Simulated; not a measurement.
Crystal: ScF3.

```
CELL_PARAMETERS angstrom
4.01245 0.00000 0.00000
0.00000 4.01245 0.00000
0.00000 0.00000 4.01245
ATOMIC_POSITIONS crystal
Sc 0.00000 0.00000 0.00000
F 0.00000 0.00000 0.50000
F 0.00000 0.50000 0.00000
F 0.50000 0.00000 0.00000
```

Base run:

| Property | Result |
| --- | --- |
| Program | unnamed code |
| Functional | r2SCAN |
| Potentials or basis | built-in PAW |
| Cutoff | 500 eV (not typed: the program's choice for these potentials) |
| k mesh | 7 × 7 × 7 |
| Occupations | fermi-dirac, width 0.05 eV |
| Spin | no spin polarisation |
| Hubbard terms | Sc d U = 4 eV |

Its results: band gap on the k mesh 8.13 eV, indirect (least direct gap 8.65 eV); pressure 4.5 GPa.

Question: After a change of settings the same cell gave: band gap on the k mesh 8.33 eV, indirect (least direct gap 8.87 eV); pressure 8.0 GPa. Which change was it?
A. hubbard terms from Sc d U = 4 eV to none; hubbard projectors from ortho-atomic (the default) to none
B. hubbard terms from Sc d U = 4 eV to Sc d U = 8 eV
C. hubbard terms from Sc d U = 4 eV to Sc d U = 1 eV

Answer: B.

Caveats: odd divisions of the mesh miss points on the zone boundary, where band edges often lie, so the gap on the mesh can be too wide; the PAW data sets come from PBE, with cores solved anew for the run's functional, which leaves a small shift of forces and pressure; the density of states is complete only up to the lowest level of the last band computed.

Time and hardware: 8 timed runs behind this (inputs of 4 atoms) took 5.3 to 6.5 s of wall time each (median 6.2 s), on 2 threads of Arm Neoverse V1. Launch command: `dft run input.yaml --threads 2 --pin off --max-ram 5632MiB --backend cpu --events-out ev --progress --plain --runs-dir out`. The hosts were shared, so the times are rough. The program was a development build.
